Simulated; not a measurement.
**Cs2LiYCl6: a single-point run**

Aim: a sound single-point run of Cs2LiYCl6. The structure is shown as the input types it.

Computed with an electronic-structure code (DFT PBE, scalar-relativistic, plane waves, PAW; settings changed, unless a step's input says otherwise).

4 further runs of the same task are left out: 4 set aside as unsound or not needed.

## (1) The system as given

Symmetry: Fm-3m, No. 225, cubic system. Conventional cell: a = 10.622 Å, b = 10.622 Å, c = 10.622 Å, α = 90.00°, β = 90.00°, γ = 90.00°. Around Cs (site symmetry -43m) lie 12 Cl at 3.76 Å. Li (site symmetry m-3m) is surrounded by 6 Cl at 2.66 Å. Y (site symmetry m-3m) has 6 Cl at 2.65 Å as nearest neighbours. Cl (site symmetry 4mm) is surrounded by 1 Y at 2.65 Å and 1 Li at 2.66 Å and 4 Cs at 3.76 Å.

Coordinates:

```
CELL_PARAMETERS angstrom
0.00000 5.31083 5.31083
5.31083 0.00000 5.31083
5.31083 5.31083 0.00000
ATOMIC_POSITIONS crystal
Cs 0.75000 0.75000 0.75000
Cs 0.25000 0.25000 0.25000
Li 0.50000 0.50000 0.50000
Y 0.00000 0.00000 0.00000
Cl 0.75073 0.24927 0.24927
Cl 0.24927 0.24927 0.75073
Cl 0.24927 0.75073 0.75073
Cl 0.24927 0.75073 0.24927
Cl 0.75073 0.24927 0.75073
Cl 0.75073 0.75073 0.24927
```

## (2) The calculation

Contents of input.yaml:

```yaml
crystal:
  lattice:
    - [0.0, 5.3108263801, 5.3108263801]
    - [5.3108263801, 0.0, 5.3108263801]
    - [5.3108263801, 5.3108263801, 0.0]
  atoms:
    - { symbol: Cs, position: [0.75, 0.75, 0.75] }
    - { symbol: Cs, position: [0.25, 0.25, 0.25] }
    - { symbol: Li, position: [0.5, 0.5, 0.5] }
    - { symbol: "Y", position: [0.0, 0.0, 0.0] }
    - { symbol: Cl, position: [0.7507340177, 0.2492659823, 0.2492659823] }
    - { symbol: Cl, position: [0.2492659823, 0.2492659823, 0.7507340177] }
    - { symbol: Cl, position: [0.2492659823, 0.7507340177, 0.7507340177] }
    - { symbol: Cl, position: [0.2492659823, 0.7507340177, 0.2492659823] }
    - { symbol: Cl, position: [0.7507340177, 0.2492659823, 0.7507340177] }
    - { symbol: Cl, position: [0.7507340177, 0.7507340177, 0.2492659823] }
basis:
  ecutwfc: 420
kpoints:
  mp_grid: { grid: [4, 4, 4] }
hamiltonian:
  xc: pbe
scf:
  occupations: { method: gaussian, width: 0.02 }
  convergence: { dr2_threshold: 1.0e-14 }
  max_iter: 75
output:
  forces: true
  eigenvalues: true
  stress: true
```

On the command line:

```sh
$ dft run input.yaml --threads 8 --pin off --max-ram 14336MiB --backend cpu --events-out ev --progress --plain --runs-dir out
```

What happens when this is run?

This run ends as converged. Convergence says nothing about whether the input makes sense.

In the input, scf.convergence.dr2_threshold is 1.0e-14. The risk: threshold needlessly tight. Once met, so tight a threshold does no harm; it costs cycles.

The cure: use the default threshold.

Timing: of two timed runs behind this (inputs of 10 atoms), the shorter needed 2.1 s of wall time and the longer 8.6 s, on 8 threads of Intel Xeon Platinum 8488C (Sapphire Rapids). Among them: PBE cell relaxation, 8.6 s. The hosts were shared with other jobs. The program was a development build.
